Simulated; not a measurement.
The system is Sb2Ru.

```
CELL_PARAMETERS angstrom
5.95140 0.00000 0.00000
0.00000 6.67430 0.00000
0.00000 0.00000 3.17900
ATOMIC_POSITIONS crystal
Sb 0.31880 0.85900 0.50000
Sb 0.68120 0.14100 0.50000
Sb 0.81880 0.64100 0.00000
Sb 0.18120 0.35900 0.00000
Ru 0.50000 0.50000 0.50000
Ru 0.00000 0.00000 0.00000
```

```yaml
Program: an electronic-structure code
Task: single point
Functional: PBEsol
Potentials_or_basis: built-in PAW
Cutoff: "420 eV (not typed: the program's choice for these potentials)"
k_mesh: 5 × 4 × 8
Occupations: fermi-dirac, width 0.05 eV
Spin: no spin polarisation
```

On this cell: pressure -0.2 GPa; largest force 0.169 eV/Å; band gap on the k mesh 0.13 eV, indirect (least direct gap 0.48 eV).

The same run follows on a disturbed copy (atoms moved at random, drawn with an rms of 0.05 Å):

```
Sb Ru
1.0
     5.95140    0.00000    0.00000
     0.00000    6.67430    0.00000
     0.00000    0.00000    3.17900
Sb Ru
4 2
Direct
  0.32307 0.85748 0.49404
  0.69065 0.14247 0.51565
  0.81212 0.64943 0.99895
  0.17919 0.36050 0.99386
  0.49653 0.49886 0.49937
  0.99631 0.00003 0.98284
```

Task: What changes?

Result: The energy moves by +11.7 meV/atom; pressure 0.2 GPa; largest force 1.010 eV/Å; band gap on the k mesh 0.07 eV, indirect (least direct gap 0.41 eV).

Forces on the atoms (eV/Å):
```
Sb  -0.284  0.171 -0.033
Sb  -0.757  0.396 -0.519
Sb   0.080 -0.461 -0.052
Sb  -0.106 -0.070  0.048
Ru   0.293  0.026 -0.091
Ru   0.774 -0.062  0.646
```

Stress tensor (GPa, compression positive):
```
 0.65 -0.03  0.62
-0.03 -0.27 -0.44
 0.62 -0.44  0.28
```

Caveats: odd divisions of the mesh miss points on the zone boundary, where band edges often lie, so the gap on the mesh can be too wide; spin-orbit coupling is left out, which moves the levels of the heavy elements; the PAW data sets come from PBE, with cores solved anew for the run's functional, which leaves a small shift of forces and pressure.

A k mesh can miss the band edges.

Timing: of two timed runs behind this (PBEsol single point; inputs of 6 atoms), the shorter took 7.7 s of wall time and the longer 25 s, on 2 threads of Arm Neoverse V2. Launch command: `dft run input.yaml --threads 2 --pin off --max-ram 5632MiB --backend cpu --events-out ev --progress --plain --runs-dir out`. The hosts were shared with other jobs. The program was a development build.
